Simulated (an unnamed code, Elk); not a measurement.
Files that Elk wrote for LaGa₂, in atomic units. All numbers below come from Elk 11.2.3 with local patches, DFT, PBE, all-electron APW+lo, Dirac cores, scalar-relativistic bands.

```xyz
3
Lattice="4.3092 0.0000 0.0000 -2.1546 3.7319 0.0000 0.0000 0.0000 4.4251" Properties=species:S:1:pos:R:3 pbc="T T T"
La    0.0000    0.0000    0.0000
Ga    2.1546    1.2440    2.2125
Ga    0.0000    2.4879    2.2125
```

Structure: COD 8101139, as refined from experiment and not relaxed.

Sampling and basis: a Γ-centred 8×8×7 k mesh, Fermi–Dirac smearing of 0.0544 eV, R·Kmax = 8 on the mean sphere radius, lmax = 10, no spin polarisation; local orbitals for empty d or f shells were added to the species files; the unnamed code's LAPW agrees with Elk's plain run of this crystal in finding no gap (where the two part, Elk's levels and gaps are left out).

EVALCORE.OUT

```
Species :    1 (La), atom :    1
 n =  1, l =  0, k =  1 :   -1422.395777    
 n =  2, l =  0, k =  1 :   -225.8848249    
 n =  2, l =  1, k =  1 :   -212.9921851    
 n =  2, l =  1, k =  2 :   -197.8093998    
 n =  3, l =  0, k =  1 :   -47.88761011    
 n =  3, l =  1, k =  1 :   -42.45461879    
 n =  3, l =  1, k =  2 :   -39.49538052    
 n =  3, l =  2, k =  2 :   -29.98425078    
 n =  3, l =  2, k =  3 :   -29.35117961    
 n =  4, l =  0, k =  1 :   -9.239101762    
 n =  4, l =  1, k =  1 :   -7.240480864    
 n =  4, l =  1, k =  2 :   -6.611352628    
 n =  4, l =  2, k =  2 :   -3.336410996    
 n =  4, l =  2, k =  3 :   -3.227250332    
Species :    2 (Ga), atom :    1
 n =  1, l =  0, k =  1 :   -375.3622761    
 n =  2, l =  0, k =  1 :   -45.89934434    
 n =  2, l =  1, k =  1 :   -40.57567431    
 n =  2, l =  1, k =  2 :   -39.55944154    
 n =  3, l =  0, k =  1 :   -4.968919486    
 n =  3, l =  1, k =  1 :   -3.248603621    
 n =  3, l =  1, k =  2 :   -3.115303415    
Species :    2 (Ga), atom :    2
 n =  1, l =  0, k =  1 :   -375.3622761    
 n =  2, l =  0, k =  1 :   -45.89934434    
 n =  2, l =  1, k =  1 :   -40.57567431    
 n =  2, l =  1, k =  2 :   -39.55944154    
 n =  3, l =  0, k =  1 :   -4.968919486    
 n =  3, l =  1, k =  1 :   -3.248603621    
 n =  3, l =  1, k =  2 :   -3.115303415
```

LINENGY.OUT

```
Species : 1 (La), atom : 1
 APW functions :
  l = 0, energy derivative = 0 :   0.1500000000    
  l = 1, energy derivative = 0 :   0.1500000000    
  l = 2, energy derivative = 0 :   0.1500000000    
  l = 3, energy derivative = 0 :   0.1500000000    
  l = 4, energy derivative = 0 :   0.1500000000    
  l = 5, energy derivative = 0 :   0.1500000000    
  l = 6, energy derivative = 0 :   0.1500000000    
  l = 7, energy derivative = 0 :   0.1500000000    
  l = 8, energy derivative = 0 :   0.1500000000    
  l = 9, energy derivative = 0 :   0.1500000000    
  l = 10, energy derivative = 0 :   0.1500000000    
 local-orbital functions :
  l.o. = 1, l = 0, energy derivative = 0 :   0.1500000000    
  l.o. = 1, l = 0, energy derivative = 1 :   0.1500000000    
  l.o. = 2, l = 1, energy derivative = 0 :   0.1500000000    
  l.o. = 2, l = 1, energy derivative = 1 :   0.1500000000    
  l.o. = 3, l = 2, energy derivative = 0 :   0.1500000000    
  l.o. = 3, l = 2, energy derivative = 1 :   0.1500000000    
  l.o. = 4, l = 0, energy derivative = 0 :   0.1500000000    
  l.o. = 4, l = 0, energy derivative = 0 :  -0.8748307647    
  l.o. = 5, l = 1, energy derivative = 0 :   0.1500000000    
  l.o. = 5, l = 1, energy derivative = 0 :  -0.2053168027    
  l.o. = 6, l = 3, energy derivative = 0 :   0.5000000000    
  l.o. = 6, l = 3, energy derivative = 1 :   0.5000000000    
  l.o. = 7, l = 3, energy derivative = 0 :   0.5000000000    
  l.o. = 7, l = 3, energy derivative = 1 :   0.5000000000    
  l.o. = 7, l = 3, energy derivative = 2 :   0.5000000000    
Species : 2 (Ga), atom : 1
 APW functions :
  l = 0, energy derivative = 0 :   0.1500000000    
  l = 1, energy derivative = 0 :   0.1500000000    
  l = 2, energy derivative = 0 :   0.1500000000    
  l = 3, energy derivative = 0 :   0.1500000000    
  l = 4, energy derivative = 0 :   0.1500000000    
  l = 5, energy derivative = 0 :   0.1500000000    
  l = 6, energy derivative = 0 :   0.1500000000    
  l = 7, energy derivative = 0 :   0.1500000000    
  l = 8, energy derivative = 0 :   0.1500000000    
  l = 9, energy derivative = 0 :   0.1500000000    
  l = 10, energy derivative = 0 :   0.1500000000    
 local-orbital functions :
  l.o. = 1, l = 0, energy derivative = 0 :   0.1500000000    
  l.o. = 1, l = 0, energy derivative = 1 :   0.1500000000    
  l.o. = 2, l = 1, energy derivative = 0 :   0.1500000000    
  l.o. = 2, l = 1, energy derivative = 1 :   0.1500000000    
  l.o. = 3, l = 2, energy derivative = 0 :   0.1500000000    
  l.o. = 3, l = 2, energy derivative = 1 :   0.1500000000    
  l.o. = 4, l = 2, energy derivative = 0 :   0.1500000000    
  l.o. = 4, l = 2, energy derivative = 0 :  -0.2257102942    
  l.o. = 5, l = 2, energy derivative = 0 :   0.1500000000    
  l.o. = 5, l = 2, energy derivative = 1 :   0.1500000000    
  l.o. = 5, l = 2, energy derivative = 2 :   0.1500000000    
Species : 2 (Ga), atom : 2
 APW functions :
  l = 0, energy derivative = 0 :   0.1500000000    
  l = 1, energy derivative = 0 :   0.1500000000    
  l = 2, energy derivative = 0 :   0.1500000000    
  l = 3, energy derivative = 0 :   0.1500000000    
  l = 4, energy derivative = 0 :   0.1500000000    
  l = 5, energy derivative = 0 :   0.1500000000    
  l = 6, energy derivative = 0 :   0.1500000000    
  l = 7, energy derivative = 0 :   0.1500000000    
  l = 8, energy derivative = 0 :   0.1500000000    
  l = 9, energy derivative = 0 :   0.1500000000    
  l = 10, energy derivative = 0 :   0.1500000000    
 local-orbital functions :
  l.o. = 1, l = 0, energy derivative = 0 :   0.1500000000    
  l.o. = 1, l = 0, energy derivative = 1 :   0.1500000000    
  l.o. = 2, l = 1, energy derivative = 0 :   0.1500000000    
  l.o. = 2, l = 1, energy derivative = 1 :   0.1500000000    
  l.o. = 3, l = 2, energy derivative = 0 :   0.1500000000    
  l.o. = 3, l = 2, energy derivative = 1 :   0.1500000000    
  l.o. = 4, l = 2, energy derivative = 0 :   0.1500000000    
  l.o. = 4, l = 2, energy derivative = 0 :  -0.2257102942    
  l.o. = 5, l = 2, energy derivative = 0 :   0.1500000000    
  l.o. = 5, l = 2, energy derivative = 1 :   0.1500000000    
  l.o. = 5, l = 2, energy derivative = 2 :   0.1500000000
```

(1) The reference level, the Fermi level, lies at 0.29212 Ha. How far below it, in eV, is the 4d3/2 level of the first atom?

Answers

(1) 98.74 eV.

Wall time with 3 atoms in the input: unnamed code, 96 s on one thread (processor not recorded). Time covers all that its run computed. The unnamed code was a development build.
